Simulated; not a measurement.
# TiAl$_{3}$ as a strained film

Method: DFT PBEsol, scalar-relativistic, plane waves, PAW. (420 eV cutoff, 10×10×4 k-mesh, Gaussian smearing of 0.10 eV, no spin polarisation)

Starting point, cell and atoms relaxed:

```
CELL_PARAMETERS angstrom
3.81555 0.00000 0.00000
0.00000 3.81555 0.00000
0.00000 0.00000 8.55399
ATOMIC_POSITIONS crystal
Ti 0.00000 0.00000 0.00000
Ti 0.50000 0.50000 0.50000
Al 0.50000 0.50000 0.00000
Al 0.00000 0.50000 0.25000
Al 0.50000 0.00000 0.25000
Al 0.00000 0.00000 0.50000
Al 0.50000 0.00000 0.75000
Al 0.00000 0.50000 0.75000
```

The a-b plane is strained alike in both directions, as on a substrate, while c and the atoms relax within the symmetry that the strain leaves. Stress is positive in compression; energies are free energies at the smearing used, per atom. In a metal the modulus and the response of c depend on the k mesh and the smearing, and in simple metals such as Al they can be off by tens of per cent.

| strain (%) | c (Å) | σ in plane (GPa) | ΔE (meV/atom) |
| --- | --- | --- | --- |
| -3.0 | 8.6539 | 9.59 | 26.14 |
| -2.0 | 8.6217 | 6.07 | 11.22 |
| -1.0 | 8.5891 | 2.86 | 2.67 |
| +0.0 | 8.5540 | -0.04 | 0.00 |
| +1.0 | 8.5217 | -2.66 | 2.69 |
| +2.0 | 8.4837 | -4.96 | 10.22 |
| +3.0 | 8.4422 | -7.00 | 22.04 |

Q: Get the biaxial modulus twice, from the stresses and from the energies of the innermost pair.

A: From stress: M = −Δσ/Δε = (2.86 − (-2.66)) / 0.020 = 276 GPa. Two in-plane directions each store σε/2, so the energy density is Mε²: M = (mean ΔE)/(V ε²) = 2.68 meV / (15.567 Å³ × 0.010²) × 0.16022 GPa Å³/meV = 276 GPa. The two agree.

Q: How well does Mε², with M from the stresses, predict the outermost points?

A: 24.1 meV predicted against 26.1 computed at -3.0 %; 24.1 meV predicted against 22.0 computed at +3.0 %. Compression costs more than stretching, the usual sign of bonds that stiffen as they shorten.

Q: How does c respond, and up to what thickness can a film with 1 % or 2 % misfit stay coherent on a thick substrate?

A: c answers with ε_c = −0.39 ε. In an isotropic solid that ratio is 2ν/(1 − ν), so ν = r/(2 + r) = 0.16. A film of thickness h stores Mε²h per area, 27.6 mJ/m² per nm at 1 %. The Matthews–Blakeslee balance for pure edge misfit dislocations, h = b/(8πf(1 + ν)) × (ln(h/b) + 1), with b taken as the in-plane vector a = 3.82 Å, solved by iteration, gives 4.5 nm at f = 1 % and 1.6 nm at 2 %. This is an isotropic estimate in which the moduli cancel; the real Burgers vector, glide system, anisotropy and slow kinetics can shift it by a factor of a few, mostly upward.

Wall times with 8 atoms in the input, where recorded: PBEsol single point, 38 s; PBEsol cell relaxation (6 runs), 1.8 to 2.5 min each. They ran on one thread of Arm Neoverse N1. Launch command: `dft run input.yaml --threads 1 --pin off --max-ram 2560MiB --backend cpu --events-out ev --progress --plain --runs-dir out`. The times give a sense of scale, and aren't a controlled comparison. The hosts were shared with other jobs. The program was a development build.
